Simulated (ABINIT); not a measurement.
# NbC (Niobocarbide) (Fm-3m) in ABINIT: settings compared

One crystal, NbC (Niobocarbide), is run at these levels: WC, LDA, HCTH407, PBEsol; tasks: band structure, equation of state.

Everything below comes from runs of ABINIT 10.8.3 (patched build). Logs are shortened: lines on timing, memory, paths and dates and some standing lists are left out, and cuts for length are marked. The log counts tension as positive stress, the text compression.

### 1 The structure

The structure is cubic, space group Fm-3m (No. 225). Conventional cell: a = 4.469 Å, b = 4.469 Å, c = 4.469 Å, α = 90.00°, β = 90.00°, γ = 90.00°. Nb (site symmetry m-3m) has 6 C at 2.23 Å as nearest neighbours. C (site symmetry m-3m) has 6 Nb at 2.23 Å as nearest neighbours.

### 2 Band structure, WC

The input, run.abi:

```
# Datasets: ground state, then fixed potential
ndtset 2

# Pseudopotentials
pp_dirpath "./"
pseudos "Nb.GGA_PBE-JTH.xml, C.GGA_PBE-JTH.xml"

# Structure
acell 3*1.0 Angstrom
rprim
     0.0000000000     2.2345500000     2.2345500000
     2.2345500000     0.0000000000     2.2345500000
     2.2345500000     2.2345500000     0.0000000000
ntypat 2
znucl 41 6
natom 2
typat 1 2
xred
     0.0000000000     0.0000000000     0.0000000000
     0.5000000000     0.5000000000     0.5000000000

# Plane-wave basis
ecut 517.016339 eV
pawecutdg 38.0

# Exchange and correlation
ixc 23

# Bands and occupations
occopt 3
tsmear 0.00183747

# SCF cycle
nstep 100

# Output
iomode 3
prtwf 0
prteig 0
prtebands 0
enunit 1
prtden1 1

# Dataset 1
kptopt1 1
ngkpt1 10 10 10
nshiftk1 1
shiftk1 0.0 0.0 0.0
nband1 13
tolvrs1 1.0e-9

# Dataset 2: bands along G-X-W-K-G-L-U-W-L-K
iscf2 -2
getden2 1
nband2 19
nbdbuf2 4
tolwfr2 1.0e-11
kptopt2 -9
ndivsm2 8
prteig2 1
kptbounds2
     0.0000000000     0.0000000000     0.0000000000
     0.5000000000     0.0000000000     0.5000000000
     0.5000000000     0.2500000000     0.7500000000
     0.3750000000     0.3750000000     0.7500000000
     0.0000000000     0.0000000000     0.0000000000
     0.5000000000     0.5000000000     0.5000000000
     0.6250000000     0.2500000000     0.6250000000
     0.5000000000     0.2500000000     0.7500000000
     0.5000000000     0.5000000000     0.5000000000
     0.3750000000     0.3750000000     0.7500000000
```

Potentials or basis: JTH PAW PBE v2.0.

Command:

```console
$ abinit run.abi > log 2>&1
```

run.abo:

```text
.Version 10.8.3 of ABINIT
 DATASET    1 : space group Fm -3 m (#225); Bravais cF (face-center cubic)
================================================================================
 Values of the parameters that define the memory need for DATASET  1.
     intxc =       0    ionmov =       0      iscf =      17    lmnmax =      18
     lnmax =       6     mgfft =      24  mpssoang =       3    mqgrid =    3001
     natom =       2  nloc_mem =       2    nspden =       1   nspinor =       1
    nsppol =       1      nsym =      48    n1xccc =       1    ntypat =       2
    occopt =       3   xclevel =       2
       mpw =         610          nfft =       13824          nkpt =          47
 PAW method is used; the additional fine FFT grid is defined by:
   mgfftf=        36    nfftf =     46656
================================================================================
================================================================================

 DATASET    2 : space group Fm -3 m (#225); Bravais cF (face-center cubic)
================================================================================
 Values of the parameters that define the memory need for DATASET  2.
     intxc =       0    ionmov =       0      iscf =      -2    lmnmax =      18
     lnmax =       6     mgfft =      24  mpssoang =       3    mqgrid =    3001
     natom =       2  nloc_mem =       2    nspden =       1   nspinor =       1
    nsppol =       1      nsym =      48    n1xccc =       1    ntypat =       2
    occopt =       3   xclevel =       2
       mpw =         610          nfft =       13824          nkpt =         139
 PAW method is used; the additional fine FFT grid is defined by:
   mgfftf=        36    nfftf =     46656
================================================================================
================================================================================

--------------------------------------------------------------------------------
------------- Echo of variables that govern the present computation ------------
--------------------------------------------------------------------------------
 -outvars: echo values of preprocessed input variables --------
            acell      1.8897261259E+00  1.8897261259E+00  1.8897261259E+00 Bohr
              amu      9.29063800E+01  1.20110000E+01
             ecut      1.90000000E+01 Hartree
           enunit           1
           getden1          0
           getden2          1
             iscf1         17
             iscf2         -2
                       outvar_i_n : Printing only first  50 k-points.
              ixc          23
           jdtset        1    2
                       outvar_i_n : Printing only first  50 k-points.
           kptopt1          1
           kptopt2         -9
         kptrlatt       10    0    0      0   10    0      0    0   10
          kptrlen1     5.97178195E+01
          kptrlen2     3.00000000E+01
            natom           2
            nband1         13
[... 1419 lines left out ...]
 ------------------------------------------------
 Atom  Sphere_radius  Integrated_density
    1        2.22094         10.16696279
    2        1.50737          2.43445011

================================================================================

 ----iterations are completed or convergence reached----

 Mean square residual over all n,k,spin=   44.911E-13; max=  99.998E-13
 reduced coordinates (array xred) for    2 atoms
       0.000000000000      0.000000000000      0.000000000000
       0.500000000000      0.500000000000      0.500000000000

 cartesian coordinates (angstrom) at end:
    1      0.00000000000000     0.00000000000000     0.00000000000000
    2      2.23455000000000     2.23455000000000     2.23455000000000
 length scales=  1.889726125908  1.889726125908  1.889726125908 bohr
              =  1.000000000000  1.000000000000  1.000000000000 angstroms
 Eigenvalues (   eV  ) for nkpt= 139  k points:
 kpt#   1, nband= 19, wtk=  1.00000, kpt=  0.0000  0.0000  0.0000 (reduced coord)
 -40.88307  -16.60200  -16.60200  -16.60200    1.41905   13.49864   13.49864   13.49864
  14.61935   14.61935   14.61935   15.17527   15.17527   22.45085   24.77730   37.10198
  37.10198   37.10198   40.88294
 kpt#   2, nband= 19, wtk=  1.00000, kpt=  0.0217  0.0000  0.0217 (reduced coord)
 -40.88241  -16.60594  -16.60337  -16.60337    1.43524   13.45511   13.45511   13.47877
  14.19932   14.68489   14.68489   15.18175   15.59614   22.48189   24.81724   36.94569
  36.94569   37.11084   40.75738
 kpt#   3, nband= 19, wtk=  1.00000, kpt=  0.0435  0.0000  0.0435 (reduced coord)
 -40.88042  -16.61766  -16.60742  -16.60742    1.48334   13.34882   13.34882   13.42041
  13.59597   14.85700   14.85700   15.20118   16.20030   22.57559   24.93610   36.53955
  36.53955   37.13788   40.16661
 kpt#   4, nband= 19, wtk=  1.00000, kpt=  0.0652  0.0000  0.0652 (reduced coord)
 -40.87717  -16.63685  -16.61410  -16.61410    1.56199   12.99161   13.21857   13.21857
  13.32617   15.09518   15.09518   15.23325   16.80313   22.73348   25.12990   35.99260
  35.99260   37.18246   39.42093
 kpt#   5, nband= 19, wtk=  1.00000, kpt=  0.0870  0.0000  0.0870 (reduced coord)
[... 525 lines left out ...]
  15.14315   17.06253   18.13696   20.84638   21.42491   25.62330   27.46069   28.45438
  31.30086   34.76772   35.63604
 kpt# 137, nband= 19, wtk=  1.00000, kpt=  0.3929  0.3929  0.7143 (reduced coord)
 -40.74578  -17.21595  -17.07768  -16.79841    3.69848    9.31780   10.52072   11.00900
  14.92105   17.13352   18.20363   20.71635   21.09762   26.08090   27.22944   28.43265
  31.86646   34.22008   35.45130
 kpt# 138, nband= 19, wtk=  1.00000, kpt=  0.3839  0.3839  0.7321 (reduced coord)
 -40.74388  -17.20742  -17.09085  -16.80958    3.58953    9.50668   10.57276   11.17419
  14.70896   17.21887   18.24669   20.67045   20.76098   26.44376   26.96213   28.50960
  32.40762   33.73511   35.30489
 kpt# 139, nband= 19, wtk=  1.00000, kpt=  0.3750  0.3750  0.7500 (reduced coord)
 -40.74266  -17.21780  -17.08001  -16.81939    3.49465    9.66374   10.61579   11.33678
  14.51240   17.31575   18.25738   20.41763   20.71738   26.66830   26.68766   28.70355
  32.73664   33.50231   35.18214

== END DATASET(S) ==============================================================
================================================================================

 -outvars: echo values of variables after computation  --------
            acell      1.8897261259E+00  1.8897261259E+00  1.8897261259E+00 Bohr
           etotal1    -6.3350425272E+01
            fcart1    -0.0000000000E+00 -0.0000000000E+00 -0.0000000000E+00
                      -0.0000000000E+00 -0.0000000000E+00 -0.0000000000E+00
            rprim      0.0000000000E+00  2.2345500000E+00  2.2345500000E+00
                       2.2345500000E+00  0.0000000000E+00  2.2345500000E+00
                       2.2345500000E+00  2.2345500000E+00  0.0000000000E+00
           strten1     1.0955861130E-04  1.0955861130E-04  1.0955861130E-04
                       0.0000000000E+00  0.0000000000E+00  0.0000000000E+00
           xangst      0.0000000000E+00  0.0000000000E+00  0.0000000000E+00
                       2.2345500000E+00  2.2345500000E+00  2.2345500000E+00
             xred      0.0000000000E+00  0.0000000000E+00  0.0000000000E+00
                       5.0000000000E-01  5.0000000000E-01  5.0000000000E-01
 Calculation completed.
```

Wall time 34 s (1 thread of Arm Neoverse V1, shared host); peak memory 0.15 GiB.

Results:

| Item | Value |
| --- | --- |
| Free energy | -1723.8529 eV |
| Pressure | -3.2 GPa |
| Band gap on the k mesh | none (metal or under the smearing width) |
| Valence electrons inside the program's atomic spheres | Nb 10.17; C 2.43 |

Levels at the corners of the path, in eV from the Fermi level:
| point | band 4 | band 5 | band 6 | band 7 | band 8 | band 9 | band 10 | band 11 | band 12 | band 13 |
| --- | --- | --- | --- | --- | --- | --- | --- | --- | --- | --- |
| Γ | -31.36 | -13.34 | -1.26 | -1.26 | -1.26 | -0.14 | -0.14 | -0.14 | 0.42 | 0.42 |
| X | -31.65 | -11.99 | -4.13 | -3.77 | -1.23 | -1.23 | 2.06 | 3.31 | 3.31 | 6.58 |
| W | -31.67 | -11.17 | -4.57 | -4.31 | -4.31 | 1.61 | 1.61 | 3.32 | 5.26 | 5.49 |
| K | -31.58 | -11.26 | -5.09 | -4.14 | -3.42 | -0.25 | 2.56 | 3.50 | 5.66 | 5.96 |
| Γ | -31.36 | -13.34 | -1.26 | -1.26 | -1.26 | -0.14 | -0.14 | -0.14 | 0.42 | 0.42 |
| L | -31.44 | -9.65 | -7.50 | -5.05 | -5.05 | 2.21 | 2.21 | 3.64 | 5.83 | 9.02 |
| U | -31.58 | -11.26 | -5.09 | -4.14 | -3.42 | -0.25 | 2.56 | 3.50 | 5.66 | 5.96 |
| W | -31.67 | -11.17 | -4.57 | -4.31 | -4.31 | 1.61 | 1.61 | 3.32 | 5.26 | 5.49 |
| L | -31.44 | -9.65 | -7.50 | -5.05 | -5.05 | 2.21 | 2.21 | 3.64 | 5.83 | 9.02 |
| K | -31.58 | -11.26 | -5.09 | -4.14 | -3.42 | -0.25 | 2.56 | 3.50 | 5.66 | 5.96 |

Caveat: the PAW data sets were made with another functional, which shifts forces and pressure a little.

### 3 Equation of state, LDA

The input, run.abi:

```
ndtset 7
getwfk -1
scalecart1 3*0.9795861087
scalecart2 3*0.9864848297
scalecart3 3*0.9932883884
scalecart4 3*1.0000000000
scalecart5 3*1.0066227096
scalecart6 3*1.0131594038
scalecart7 3*1.0196128224

pp_dirpath "./"
pseudos "Nb.LDA_PW-JTH.xml, C.LDA_PW-JTH.xml"

acell 3*1.0
rprim
     0.0000000000     4.2226875118     4.2226875118
     4.2226875118     0.0000000000     4.2226875118
     4.2226875118     4.2226875118     0.0000000000
ntypat 2
znucl 41 6
natom 2
typat 1 2
xred
     0.0000000000     0.0000000000     0.0000000000
     0.5000000000     0.5000000000     0.5000000000

ecut 408.170794 eV
pawecutdg 30.0

kptopt 1
ngkpt 10 10 10
nshiftk 1
shiftk 0.0 0.0 0.0

ixc 7

nband 13
occopt 3
tsmear 0.05 eV

nstep 100
tolvrs 1.0e-9

iomode 3
prtwf 1
prtden 0
prteig 0
prtebands 0
enunit 1
```

Potentials or basis: JTH PAW LDA v2.0.

Command:

```console
$ abinit run.abi > log 2>&1
```

Run time: 56 s. Hardware: 1 thread of Arm Neoverse V1, shared host; peak memory 0.15 GiB.

It converged, with:

```yaml
Equilibrium_volume: "10.83 Å³/atom (rough: see the caveat)"
Bulk_modulus: 335 GPa (rough)
```

Energy against volume, from the lowest point:
```
volume (Å³/atom)  energy (meV/atom)
          10.488              11.21
          10.711               0.51
          10.934               0.00
          11.158               8.69
          11.381              25.60
          11.604              49.88
          11.827              80.96
```

Caveat: the cutoff is too short for stress, so the log's stress isn't used; pressures at fixed basis lie under the slope of the energies; the fit is rough or its minimum lies at the end of the range.

### 4 Band structure, HCTH407, spin-orbit coupling, no magnetisation

The input, run.abi:

```
# Datasets: ground state, then fixed potential
ndtset 2

# Pseudopotentials
pp_dirpath "./"
pseudos "Nb.GGA_PBE-JTH.xml, C.GGA_PBE-JTH.xml"

# Structure
acell 3*1.0 Angstrom
rprim
     0.0000000000     2.2345500000     2.2345500000
     2.2345500000     0.0000000000     2.2345500000
     2.2345500000     2.2345500000     0.0000000000
ntypat 2
znucl 41 6
natom 2
typat 1 2
xred
     0.0000000000     0.0000000000     0.0000000000
     0.5000000000     0.5000000000     0.5000000000

# Plane-wave basis
ecut 19.0
pawecutdg 38.0

# Exchange and correlation
ixc 27

# Bands and occupations
occopt 3
tsmear 0.05 eV

# Spin
nspinor 2
nspden 1
pawspnorb 1

# SCF cycle
nstep 100

# Output
iomode 3
prtwf 0
prteig 0
prtebands 0
prtden1 1

# Dataset 1
kptopt1 4
ngkpt1 10 10 10
nshiftk1 1
shiftk1 0.0 0.0 0.0
nband1 26
tolvrs1 1.0e-9

# Dataset 2: bands along G-X-W-K-G-L-U-W-L-K
iscf2 -2
getden2 1
nband2 38
nbdbuf2 8
tolwfr2 1.0e-11
kptopt2 -9
ndivsm2 6
prteig2 1
kptbounds2
     0.0000000000     0.0000000000     0.0000000000
     0.5000000000     0.0000000000     0.5000000000
     0.5000000000     0.2500000000     0.7500000000
     0.3750000000     0.3750000000     0.7500000000
     0.0000000000     0.0000000000     0.0000000000
     0.5000000000     0.5000000000     0.5000000000
     0.6250000000     0.2500000000     0.6250000000
     0.5000000000     0.2500000000     0.7500000000
     0.5000000000     0.5000000000     0.5000000000
     0.3750000000     0.3750000000     0.7500000000
```

Potentials or basis: JTH PAW PBE v2.0.

Command:

```console
$ abinit run.abi > log 2>&1
```

run.abo:

```text
.Version 10.8.3 of ABINIT
 DATASET    1 : space group F4 3 2 (#209); Bravais cF (face-center cubic)
================================================================================
 Values of the parameters that define the memory need for DATASET  1.
     intxc =       0    ionmov =       0      iscf =       7    lmnmax =      18
     lnmax =       6     mgfft =      24  mpssoang =       3    mqgrid =    3001
     natom =       2  nloc_mem =       2    nspden =       1   nspinor =       2
    nsppol =       1      nsym =      24    n1xccc =       1    ntypat =       2
    occopt =       3   xclevel =       2
       mpw =         610          nfft =       13824          nkpt =          55
 PAW method is used; the additional fine FFT grid is defined by:
   mgfftf=        36    nfftf =     46656
================================================================================
================================================================================

 DATASET    2 : space group F4 3 2 (#209); Bravais cF (face-center cubic)
================================================================================
 Values of the parameters that define the memory need for DATASET  2.
     intxc =       0    ionmov =       0      iscf =      -2    lmnmax =      18
     lnmax =       6     mgfft =      24  mpssoang =       3    mqgrid =    3001
[... 1725 lines left out ...]
   0.48225    0.48225    0.54158    0.54158    0.54311    0.54311    0.54667    0.54667
   0.59890    0.59890    0.81994    0.81994    0.90699    0.90699    1.31080    1.31080
[... 587 lines left out ...]
   0.76968    0.76968    0.93247    0.93247    0.99799    0.99799    1.03548    1.03548
   1.15003    1.15003    1.26767    1.26767    1.30052    1.30052
 kpt# 102, nband= 38, wtk=  1.00000, kpt=  0.3875  0.3875  0.7250 (reduced coord)
  -1.52379   -1.52379   -0.70068   -0.70068   -0.62947   -0.62947   -0.62032   -0.62032
   0.11863    0.11863    0.33711    0.33711    0.37653    0.37653    0.39821    0.39821
   0.53348    0.53348    0.61782    0.61782    0.65637    0.65637    0.74316    0.74316
   0.75271    0.75271    0.95499    0.95499    0.98602    0.98602    1.03450    1.03450
   1.17940    1.17940    1.24081    1.24081    1.29142    1.29142
 kpt# 103, nband= 38, wtk=  1.00000, kpt=  0.3750  0.3750  0.7500 (reduced coord)
  -1.52373   -1.52373   -0.70082   -0.70082   -0.62952   -0.62952   -0.62064   -0.62064
   0.11379    0.11379    0.34542    0.34542    0.37873    0.37873    0.40653    0.40653
   0.52347    0.52347    0.62247    0.62247    0.65701    0.65701    0.73520    0.73520
   0.74442    0.74442    0.96762    0.96762    0.97454    0.97454    1.04094    1.04094
   1.20042    1.20042    1.22503    1.22503    1.28440    1.28440

== END DATASET(S) ==============================================================
================================================================================

 -outvars: echo values of variables after computation  --------
            acell      1.8897261259E+00  1.8897261259E+00  1.8897261259E+00 Bohr
           etotal1    -6.3529305987E+01
            fcart1    -0.0000000000E+00 -0.0000000000E+00 -0.0000000000E+00
                      -0.0000000000E+00 -0.0000000000E+00 -0.0000000000E+00
            rprim      0.0000000000E+00  2.2345500000E+00  2.2345500000E+00
                       2.2345500000E+00  0.0000000000E+00  2.2345500000E+00
                       2.2345500000E+00  2.2345500000E+00  0.0000000000E+00
           strten1     1.7766022067E-04  1.7766022067E-04  1.7766022067E-04
                       0.0000000000E+00  0.0000000000E+00  0.0000000000E+00
           xangst      0.0000000000E+00  0.0000000000E+00  0.0000000000E+00
                       2.2345500000E+00  2.2345500000E+00  2.2345500000E+00
             xred      0.0000000000E+00  0.0000000000E+00  0.0000000000E+00
                       5.0000000000E-01  5.0000000000E-01  5.0000000000E-01
 Calculation completed.
```

It took 2.3 min on 1 thread of Arm Neoverse V1, shared host; peak memory 0.17 GiB.

What came out:

| Property | Result |
| --- | --- |
| Free energy | -1728.7205 eV |
| Pressure | -5.2 GPa |
| Band gap on the k mesh | none (metal or under the smearing width) |
| Valence electrons inside the program's atomic spheres | Nb 10.20; C 2.43 |

Levels at the corners of the path, in eV from the Fermi level:
```tsv
point	band 14	band 15	band 16	band 17	band 18	band 19
Γ	-1.27	-1.17	-1.17	-0.16	-0.16	-0.09
X	-3.83	-1.28	-1.28	-1.15	-1.15	1.92
W	-4.40	-4.26	-4.26	1.58	1.58	1.58
K	-4.18	-3.42	-3.42	-0.24	-0.24	2.46
Γ	-1.27	-1.17	-1.17	-0.16	-0.16	-0.09
L	-5.05	-5.01	-5.01	2.11	2.11	2.11
U	-4.18	-3.42	-3.42	-0.24	-0.24	2.46
W	-4.40	-4.26	-4.26	1.58	1.58	1.58
L	-5.05	-5.01	-5.01	2.11	2.11	2.11
K	-4.18	-3.42	-3.42	-0.24	-0.24	2.46
```

Caveat: the PAW data sets were made with another functional, which shifts forces and pressure a little.

(Part 1 of 2 ends here.)
